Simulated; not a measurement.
## Gradients around a point defect in KF with Na replacing K

Defect: Na replacing K, neutral cell, 54 atoms; a supercell of KF (rock salt type, Fm-3m) built from a computed structure from the Materials Project (it need not be an observed phase), with all atoms left at the host's positions.

Space group Fm-3m (No. 225); a = 15.9265 Å.

```csv
site,Wyckoff,site symmetry,x,y,z
Na,4a,m-3m,0.0000,0.0000,0.0000
K2,48h,m.m2,0.1667,0.1667,0.0000
K5,32f,.3m,0.3333,0.1667,0.1667
K15,24e,4m.m,0.5000,0.5000,0.3333
F28,32f,.3m,0.1667,0.1667,0.1667
F30,24e,4m.m,0.5000,0.5000,0.1667
F32,48i,m.m2,0.5000,0.3333,0.3333
F41,4b,m-3m,0.5000,0.5000,0.5000
```

One atom of each set is listed; the run and its k-mesh use a cell of 54 atoms with edges of 11.26, 11.26, 11.26 Å.

Level of theory: DFT, PBE, plane waves and PAW, scalar-relativistic, 420 eV cutoff, Γ-centred 2×2×2 k-points, Fermi–Dirac smearing 0.01 eV.

Conventions: |V_zz| ≥ |V_yy| ≥ |V_xx|, η = (V_xx − V_yy)/V_zz, C_Q = eQV_zz/h.

Moments used: Q(23Na) = 104.0 mb; Q(39K) = 60.30 mb. A dash for C_Q marks nuclei without such a moment.

(1) What gradients do the nuclei at and around the defect feel?

## Answers

(1) The run is not spin-polarised.

| site | atoms alike | distance (Å) | to the next image (Å) | V_zz (10²¹ V/m²) | η | C_Q (MHz) |
| --- | --- | --- | --- | --- | --- | --- |
| Na | 1 | 0.00 | 11.26 | 0.00 | – | 0 |
| F30 | 6 | 2.65 | 9.57 | 1.25 | 0.00 | – |
| K2 | 12 | 3.75 | 7.51 | 0.050 | 0.85 | 0.074 |
| F28 | 8 | 4.60 | 7.96 | -0.014 | 0.00 | – |
| K15 | 6 | 5.31 | 8.39 | 0.050 | 0.00 | 0.073 |
| F32 | 12 | 5.94 | 5.94 | 0.008 | 0.33 | – |
| K5 | 8 | 6.50 | 6.50 | <0.005 | – | ≈0 |
| F41 | 1 | 7.96 | 7.96 | 0.00 | – | – |

In the pure host every site is cubic and has no gradient, so all of these come from the defect and its images; values under about 0.05 can also be numerical noise.

The impurity has 6 F at 2.65 Å.

The defect repeats with the cell of 54 atoms, so it feels its images. F32, K5 and F41 lie about as near to a second image as to the first, so V_zz and η there (zeros too) aren't those beside a lone defect. The neighbours have not yet relaxed around the defect (largest force 0.36 eV/Å), and relaxing can change the values around it severalfold. Where η is near 1 the sign of V_zz means little.

The run behind this (54 atoms in its input) took 1.8 min of wall time on one thread of Arm Neoverse V1. Command: `dft run input.yaml --threads 1 --pin off --max-ram 3072MiB --backend cpu --events-out ev --progress --plain --runs-dir out`. The machine was shared with other jobs. The program was a development build.
